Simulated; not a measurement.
# NbGeSb: the cost of one run

Program: an electronic-structure code. Level of theory: DFT PBE, scalar-relativistic, plane waves, PAW. These are calculated values, not measurements.

### 1 The structure to begin with

Symmetry: P4/nmm, No. 129, tetragonal system. Conventional cell: a = 3.735 Å, b = 3.735 Å, c = 8.258 Å, α = 90.00°, β = 90.00°, γ = 90.00°. Nb (site symmetry 4mm) is surrounded by 4 Ge at 2.75 Å and 5 Sb at 2.89 to 3.04 Å. Around Ge (site symmetry -4m2) lie 4 Ge at 2.64 Å and 4 Nb at 2.75 Å. Sb (site symmetry 4mm) is surrounded by 5 Nb at 2.89 to 3.04 Å and 4 Sb at 3.24 Å.

Coordinates:

```
CELL_PARAMETERS angstrom
3.73531 0.00000 0.00000
0.00000 3.73531 0.00000
0.00000 0.00000 8.25800
ATOMIC_POSITIONS crystal
Nb 0.00000 0.50000 0.75486
Nb 0.50000 0.00000 0.24514
Ge 0.00000 0.00000 0.00000
Ge 0.50000 0.50000 0.00000
Sb 0.00000 0.50000 0.38642
Sb 0.50000 0.00000 0.61358
```

The structure comes from the Materials Project (structure only).

### 2 A distortion that keeps the symmetry

The change: strain xx, yy, zz, yz, xz, xy = +1.6, +1.6, +3.1, +0.0, +0.0, +0.0 %; atoms moved by 0.03 Å root mean square, at most 0.04 Å.

File input.yaml:

```yaml
crystal:
  lattice:
    - [3.795076291, 0.0, 0.0]
    - [0.0, 3.795076291, 0.0]
    - [0.0, 0.0, 8.5140028457]
  atoms:
    - { symbol: Nb, position: [0.0, 0.5, 0.7496078792] }
    - { symbol: Nb, position: [0.5, 0.0, 0.2503921208] }
    - { symbol: Ge, position: [0.0, 0.0, 0.0] }
    - { symbol: Ge, position: [0.5, 0.5, 0.0] }
    - { symbol: Sb, position: [0.0, 0.5, 0.3898799611] }
    - { symbol: Sb, position: [0.5, 0.0, 0.6101200389] }
basis:
  ecutwfc: 420
kpoints:
  mp_grid: { grid: [10, 10, 6] }
hamiltonian:
  xc: pbe
scf:
  occupations: { method: gaussian, width: 0.1 }
output:
  forces: true
  stress: true
  eigenvalues: true
  populations: true
```

On the command line:

```sh
$ dft run input.yaml --threads 1 --pin off --max-ram 1331MiB --backend cpu --events-out ev --progress --plain --runs-dir out
```

What time and memory should one allow on 1 thread of an Arm CPU, shared host?

About 47 s, with a peak of 0.61 GiB.
